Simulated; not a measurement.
A run of the program is set up as follows.

input.yaml

```yaml
crystal:
  lattice:
    - [2.8837, 0.0, 0.0]
    - [0.0, 4.1062, 0.0]
    - [-0.6445746915, 0.0, 4.6226773873]
  atoms:
    - { symbol: Ni, position: [0.0387, 0.75, 0.1748], spin: 1.0 }
    - { symbol: Ni, position: [0.9613, 0.25, 0.8252], spin: 1.0 }
    - { symbol: Ti, position: [0.5887, 0.25, 0.2816], spin: 1.0 }
    - { symbol: Ti, position: [0.4113, 0.75, 0.7184], spin: 1.0 }
hamiltonian:
  xc: pbesol
  pseudopotentials: { kind: paw }
magnetization:
  spin_polarized: true
kpoints:
  mp_grid: { grid: [9, 7, 6] }
scf:
  occupations: { method: fermi_dirac, width: 0.05 }
output:
  forces: true
  stress: true
  eigenvalues: true
```

Potentials or basis: built-in PAW.

The run is started by

```sh
$ dft run input.yaml --threads 2 --pin off --max-ram 5632MiB --backend cpu --events-out ev --progress --plain --runs-dir out
```

**Question.** What does it give for the largest force?

**Answer.** 0.143 eV/Å.

**Question.** Predict the band gap on the k mesh.

**Answer.** None (metal or under the smearing width).

**Question.** What does it give for the pressure?

**Answer.** -5.8 GPa.

Forces in eV/Å, atoms in the order of the input:
```
Ni   0.078  0.000 -0.121
Ni  -0.078  0.000  0.121
Ti  -0.049  0.000 -0.014
Ti   0.049  0.000  0.014
```

Caveat: the PAW data sets come from PBE, with cores solved anew for the run's functional, which leaves a small shift of forces and pressure; the starting moments weren't kept.

Run time: the PBEsol single point behind this (4 atoms in its input) took 45 s of wall time on 2 threads of Intel Xeon at 2.5 GHz (Skylake/Cascade Lake), with a peak memory of 0.71 GiB. The host was shared, so the time is rough. The program was a development build.
